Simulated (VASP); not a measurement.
**EuS: single point with PBE**

**What was measured.**

From “Crystal-field mediated electronic transitions of EuS up to 35 GPa”, 2022, pmc:8786971, for a powder of EuS at 300 K: band gap 1.72 eV (optical).

EuS:

```
Eu S
1.0
     0.00000    2.97850    2.97850
     2.97850    0.00000    2.97850
     2.97850    2.97850    0.00000
Eu S
1 1
Cartesian
  0.0000 0.0000 0.0000
  2.9785 2.9785 2.9785
```

| Property | Result |
| --- | --- |
| Program | VASP 6.6.1 |
| Task | single point |
| Functional | PBE |
| Potentials or basis | VASP PAW PBE potentials, release 64 (Eu, S) |
| Cutoff | 520 eV |
| k mesh | 8 × 8 × 8 |
| Occupations | gaussian, width 0.012 eV |
| Spin | collinear spin, ferromagnetic start |
| Starting moments | [7.0, 0.0] μB |

* Pressure: -2.8 GPa
* Band gap on the k mesh: none (metal or under the smearing width)
* Net moment: 6.99 μB per cell
* Site moments: Eu +6.59; S -0.07 μB
* Valence electrons inside the program's atomic spheres: Eu 14.75; S 3.75

Levels at points of the mesh, in eV from the Fermi level:
Spin up:
```csv
k point,band 11,band 12,band 13,band 14,band 15,band 16,band 17,band 18,band 19,band 20
"(0.00, 0.00, 0.00)",-0.21,-0.21,0.10,0.10,0.10,0.81,1.09,1.09,1.09,1.96
"(0.50, 0.00, 0.00)",-0.34,-0.25,-0.25,-0.22,-0.20,2.95,3.23,3.66,3.66,6.56
"(0.50, 0.50, 0.00)",-0.28,-0.27,-0.27,-0.23,-0.04,-0.04,3.10,3.24,4.53,4.69
```
Spin down:
| k point | band 5 | band 6 | band 7 | band 8 | band 9 | band 10 | band 11 | band 12 |
| --- | --- | --- | --- | --- | --- | --- | --- | --- |
| (0.00, 0.00, 0.00) | -13.45 | -2.60 | -2.60 | -2.60 | 1.45 | 1.87 | 1.87 | 1.87 |
| (0.50, 0.00, 0.00) | -12.50 | -5.12 | -3.73 | -3.73 | 2.89 | 4.06 | 4.13 | 4.13 |
| (0.50, 0.50, 0.00) | -13.11 | -3.74 | -2.95 | -2.95 | -0.12 | 3.95 | 3.97 | 4.29 |

Run time: 73 s on 1 thread of Intel(R) Xeon(R) Platinum 8375C CPU @ 2.90GHz (Ice Lake), with other jobs on the host, peak memory 0.24 GiB.

Measured gap of EuS: 1.72 eV (optical; 300 K; powder; “Crystal-field mediated electronic transitions of EuS up to 35 GPa”, 2022, pmc:8786971). This calculation gives 0.00 eV (-1.72 eV). So large a miss can be the level of theory's own, or it may mean another phase, state or a wrong row. Spin-orbit coupling on Eu is left out. The value is that of PBE on a finite k mesh, which can miss the band edges, without temperature or zero-point motion. Semilocal functionals fall short of measured gaps as a rule. The run's magnetic order (collinear spin, ferromagnetic start) needn't be the measured crystal's.

Caveat: spin-orbit coupling is left out, which moves the levels of the heavy elements; a cell with one magnetic atom can't hold antiferromagnetic order, which such compounds often take; without U or exact exchange the f levels are misplaced, which can close gaps and shift moments and volumes. The state reached can hang on the start; a lower one may exist.
